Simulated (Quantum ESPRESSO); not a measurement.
# AlCu (Pm-3m) in Quantum ESPRESSO: notebook, part 4 of 4

Quantum ESPRESSO 7.5.

**5. Phonons, rev-vdW-DF2**

pw.in

```
&CONTROL
  calculation = 'scf'
  prefix = 'pwscf'
  outdir = './tmp'
  pseudo_dir = './pseudo'
  tprnfor = .true.
  tstress = .true.
  disk_io = 'low'
/
&SYSTEM
  ibrav = 0
  nat = 2
  ntyp = 2
  ecutwfc = 55
  ecutrho = 440
  nbnd = 13
  input_dft = 'vdw-df2-b86r'
  occupations = 'smearing'
  smearing = 'mv'
  degauss = 0.01469973
/
&ELECTRONS
  conv_thr = 4d-10
  electron_maxstep = 120
  mixing_beta = 0.5
/
ATOMIC_SPECIES
Cu    63.5460 Cu.paw.z_11.ld1.psl.v1.0.0-low.upf
Al    26.9815 Al.pbe-n-kjpaw_psl.1.0.0.UPF
CELL_PARAMETERS bohr
   5.6644710661    0.0000000000    0.0000000000
   0.0000000000    5.6644710661    0.0000000000
   0.0000000000    0.0000000000    5.6644710661
ATOMIC_POSITIONS bohr
Cu     2.8322355331    2.8322355331    2.8322355331
Al     0.0000000000    0.0000000000    0.0000000000
K_POINTS automatic
9 9 9 0 0 0
```

relax.in

```
&CONTROL
  calculation = 'vc-relax'
  prefix = 'pwscf'
  outdir = './tmp'
  pseudo_dir = './pseudo'
  tprnfor = .true.
  tstress = .true.
  disk_io = 'low'
  nstep = 40
  forc_conv_thr = 0.0001
  etot_conv_thr = 1d-06
/
&SYSTEM
  ibrav = 0
  nat = 2
  ntyp = 2
  ecutwfc = 55
  ecutrho = 440
  nbnd = 13
  input_dft = 'vdw-df2-b86r'
  occupations = 'smearing'
  smearing = 'mv'
  degauss = 0.01469973
/
&ELECTRONS
  conv_thr = 4d-10
  electron_maxstep = 120
  mixing_beta = 0.5
/
&IONS
  ion_dynamics = 'bfgs'
/
&CELL
  cell_dynamics = 'bfgs'
  press = 0
  press_conv_thr = 0.2
/
ATOMIC_SPECIES
Cu    63.5460 Cu.paw.z_11.ld1.psl.v1.0.0-low.upf
Al    26.9815 Al.pbe-n-kjpaw_psl.1.0.0.UPF
CELL_PARAMETERS bohr
   5.6644710661    0.0000000000    0.0000000000
   0.0000000000    5.6644710661    0.0000000000
   0.0000000000    0.0000000000    5.6644710661
ATOMIC_POSITIONS bohr
Cu     2.8322355331    2.8322355331    2.8322355331
Al     0.0000000000    0.0000000000    0.0000000000
K_POINTS automatic
9 9 9 0 0 0
```

scf2.in

```
&CONTROL
  calculation = 'scf'
  prefix = 'pwscf'
  outdir = './tmp'
  pseudo_dir = './pseudo'
  tprnfor = .true.
  tstress = .true.
  disk_io = 'low'
/
&SYSTEM
  ibrav = 0
  nat = 2
  ntyp = 2
  ecutwfc = 55
  ecutrho = 440
  nbnd = 13
  input_dft = 'vdw-df2-b86r'
  occupations = 'smearing'
  smearing = 'mv'
  degauss = 0.01469973
/
&ELECTRONS
  conv_thr = 1d-13
  electron_maxstep = 120
  mixing_beta = 0.5
  startingpot = 'file'
  startingwfc = 'file'
/
ATOMIC_SPECIES
Cu    63.5460 Cu.paw.z_11.ld1.psl.v1.0.0-low.upf
Al    26.9815 Al.pbe-n-kjpaw_psl.1.0.0.UPF
CELL_PARAMETERS bohr
   5.6236387119    0.0000000000    0.0000000000
   0.0000000000    5.6236387119    0.0000000000
   0.0000000000    0.0000000000    5.6236387119
ATOMIC_POSITIONS bohr
Cu     2.8118193560    2.8118193560    2.8118193560
Al     0.0000000000    0.0000000000    0.0000000000
K_POINTS automatic
9 9 9 0 0 0
```

ph.in

```
phonons of AlCu
&INPUTPH
  prefix = 'pwscf'
  outdir = './tmp'
  tr2_ph = 1d-18
  fildyn = 'dyn'
  niter_ph = 90
  alpha_mix(1) = 0.4
/
0.0000000000 0.0000000000 0.0000000000
```

dynmat.in

```
&INPUT
  fildyn = 'dyn'
  asr = 'crystal'
  filout = 'dynmat.disp'
  fileig = 'dynmat.eig'
/
```

Potentials or basis: SSSP 1.3 efficiency PBE.

Started as:

```bash
> OMP_NUM_THREADS=1 pw.x -in pw.in > pw.out
> OMP_NUM_THREADS=1 pw.x -in relax.in > relax.out
> OMP_NUM_THREADS=1 pw.x -in scf2.in > scf2.out
> OMP_NUM_THREADS=1 ph.x -in ph.in > ph.out
> OMP_NUM_THREADS=1 dynmat.x -in dynmat.in > dynmat.out
```

pw.out:

```text
This program is part of the open-source Quantum ESPRESSO suite
     for quantum simulation of materials; please cite
         "P. Giannozzi et al., J. Phys.:Condens. Matter 21 395502 (2009);
         "P. Giannozzi et al., J. Phys.:Condens. Matter 29 465901 (2017);
         "P. Giannozzi et al., J. Chem. Phys. 152 154105 (2020);
     in publications or presentations arising from this work. More details at

     file Cu.paw.z_11.ld1.psl.v1.0.0-low.upf: wavefunction(s)  4S 3D renormalized
     file Al.pbe-n-kjpaw_psl.1.0.0.UPF: wavefunction(s)  3S 3P renormalized

     IMPORTANT: XC functional enforced from input :
     Exchange-correlation= VDW-DF2-B86R
                           (   1   4  26   0   2   0   0)
     Any further DFT definition will be discarded
     Please, verify this is what you really want

     Message from routine setup:
     using ibrav=0 with symmetry is DISCOURAGED, use correct ibrav instead

     G-vector sticks info
     --------------------
     sticks:   dense  smooth     PW     G-vecs:    dense   smooth      PW
     Sum        1117     561    177                28353     9939    1743

     Using Slab Decomposition

     bravais-lattice index     =            0
     lattice parameter (alat)  =       5.6645  a.u.
     unit-cell volume          =     181.7515 (a.u.)^3
     number of atoms/cell      =            2
     number of atomic types    =            2
     number of electrons       =        14.00
[... 135 lines left out ...]
     %  * Unscreened and range-separated hybrid vdW-DF2-b86r functionals    %
     %    DOI: 10.1063/1.4986522 and DOI: 10.1103/PhysRevX.12.041003        %
     %    use with input_dft = 'vdW-DF2-br0' and 'vdW-DF2-ahbr'             %
     %                                                                      %
     %%%%%%%%%%%%%%%%%%%%%%%%%%%%%%%%%%%%%%%%%%%%%%%%%%%%%%%%%%%%%%%%%%%%%%%%

     Starting wfcs are   13 randomized atomic wfcs

     Self-consistent Calculation

     iteration #  1     ecut=    55.00 Ry     beta= 0.50
     Davidson diagonalization with overlap
     ethr =  1.00E-02,  avg # of iterations =  5.2

     total energy              =    -251.02619519 Ry
     estimated scf accuracy    <       0.27441839 Ry
[... 64 lines left out ...]
     iteration # 11     ecut=    55.00 Ry     beta= 0.50
     Davidson diagonalization with overlap
     ethr =  6.26E-12,  avg # of iterations =  2.0

     End of self-consistent calculation

          k = 0.0000 0.0000 0.0000 (  1237 PWs)   bands (ev):

    -0.3050   6.2366   6.2366   7.2541   7.2541   7.2541  14.9967  14.9967
    14.9967  17.5814  17.5814  21.0289  29.5177
[... 168 lines left out ...]
     5.6045   5.7487   5.7487   7.5841   7.5841  10.3938  11.7099  11.7099
    12.7653  13.9549  13.9549  14.7619  16.5243

     the Fermi energy is    11.1043 ev

!    total energy              =    -251.17138991 Ry
     total all-electron energy =     -3794.193938 Ry
     estimated scf accuracy    <          1.3E-12 Ry
     smearing contrib. (-TS)   =      -0.00015538 Ry
     internal energy E=F+TS    =    -251.17123453 Ry

     The total energy is F=E-TS. E is the sum of the following terms:
     one-electron contribution =     -47.39544890 Ry
     hartree contribution      =      40.92084258 Ry
     xc contribution           =     -46.89066603 Ry
     ewald contribution        =     -74.45998778 Ry
     one-center paw contrib.   =    -123.34597441 Ry

     convergence has been achieved in  11 iterations

     Forces acting on atoms (cartesian axes, Ry/au):

     atom    1 type  1   force =     0.00000000    0.00000000    0.00000000
     atom    2 type  2   force =     0.00000000    0.00000000    0.00000000

     Total force =     0.000000     Total SCF correction =     0.000000

     Computing stress (Cartesian axis) and pressure

          total   stress  (Ry/bohr**3)                   (kbar)     P=      -25.00
  -0.00016996   0.00000000   0.00000000          -25.00        0.00        0.00
   0.00000000  -0.00016996   0.00000000            0.00      -25.00        0.00
   0.00000000   0.00000000  -0.00016996            0.00        0.00      -25.00

=------------------------------------------------------------------------------=
   JOB DONE.
=------------------------------------------------------------------------------=
```

relax.out:

```text
This program is part of the open-source Quantum ESPRESSO suite
     for quantum simulation of materials; please cite
         "P. Giannozzi et al., J. Phys.:Condens. Matter 21 395502 (2009);
         "P. Giannozzi et al., J. Phys.:Condens. Matter 29 465901 (2017);
         "P. Giannozzi et al., J. Chem. Phys. 152 154105 (2020);
[... 1774 lines left out ...]
   0.00000000  -0.00000366   0.00000000            0.00       -0.54        0.00
   0.00000000   0.00000000  -0.00000366            0.00        0.00       -0.54

=------------------------------------------------------------------------------=
   JOB DONE.
=------------------------------------------------------------------------------=
```

scf2.out:

```text
This program is part of the open-source Quantum ESPRESSO suite
     for quantum simulation of materials; please cite
         "P. Giannozzi et al., J. Phys.:Condens. Matter 21 395502 (2009);
         "P. Giannozzi et al., J. Phys.:Condens. Matter 29 465901 (2017);
         "P. Giannozzi et al., J. Chem. Phys. 152 154105 (2020);
[... 399 lines left out ...]
   0.00000000  -0.00000375   0.00000000            0.00       -0.55        0.00
   0.00000000   0.00000000  -0.00000375            0.00        0.00       -0.55

=------------------------------------------------------------------------------=
   JOB DONE.
=------------------------------------------------------------------------------=
```

It took 9.4 min on 1 thread of Arm Neoverse V1, shared host; peak memory 0.18 GiB.

What came out:

```
Free energy                            : -3417.3647 eV
Relaxed volume                         : 13.18 Å³/atom
Relaxed cell                           : a = 2.976 Å, b = 2.976 Å, c = 2.976 Å, α = 90.00°, β = 90.00°, γ = 90.00°
Space group after relaxing (to 0.05 Å) : Pm-3m (No. 221)
Pressure after relaxing                : -0.1 GPa
Band gap on the k mesh                 : none (metal or under the smearing width)
Highest phonon frequency at Γ          : 244 cm⁻¹
```

The path:
```tsv
step	energy change (eV)	largest force (eV/Å)	pressure (GPa)	volume (Å³)
1	0.0000	0.0000	-2.50	26.93
2	-0.0038	0.0000	-1.07	26.59
3	-0.0046	0.0000	0.07	26.34
4	-0.0046	0.0000	0.00	26.35
```

Final structure:
```
CELL_PARAMETERS angstrom
2.97590 0.00000 0.00000
0.00000 2.97590 0.00000
0.00000 0.00000 2.97590
ATOMIC_POSITIONS crystal
Cu 0.50000 0.50000 0.50000
Al 0.00000 0.00000 0.00000
```

Levels at points of the mesh, in eV from the Fermi level:
```
           k point  band 3  band 4  band 5  band 6  band 7  band 8  band 9  band 10  band 11  band 12
(0.00, 0.00, 0.00)   -4.99   -3.94   -3.94   -3.94    3.94    3.94    3.94     6.50     6.50    10.23
```

Phonon frequencies in cm⁻¹ (negative: imaginary):
```tsv
q point	frequencies
(0.000, 0.000, 0.000)	26 26 26 244 244 244
```

Optical modes at Γ, degenerate ones joined:
```tsv
cm⁻¹	components	symmetry	active in
245	3	T1u	IR
```

Caveat: the mesh is thin for the phonons of a metal; the potentials were made for another functional, which shifts forces and pressure; before the sum rule the acoustic modes lie tens of cm⁻¹ from zero, a sign that the density grid also shifts the optical modes.

**6. The runs side by side**

| level | rVV10 parameter b | gap on the mesh (eV) | pressure (GPa) |
| --- | --- | --- | --- |
| PBE+D2 | - | none | -0.1 |
| PBE+D3(BJ) | - | none | -0.1 |
| rPW86PBE+rVV10 | 6.3 | none | 0.0 |
| rev-vdW-DF2 | - | none | -0.1 |

Alike in all rows: task phonons; potentials or basis SSSP 1.3 efficiency PBE; no spin polarisation; cell relaxed; k mesh 9 × 9 × 9; cutoff (eV) 748; smearing cold 0.2 eV.

Caveats: the mesh is thin for the phonons of a metal; pairwise dispersion overbinds metals, which lowers pressure and volume (some runs); the potentials were made for another functional, which shifts forces and pressure (some runs); before the sum rule the acoustic modes lie tens of cm⁻¹ from zero, a sign that the density grid also shifts the optical modes (some runs).

Absolute energies hang on the potentials; compare differences alone.
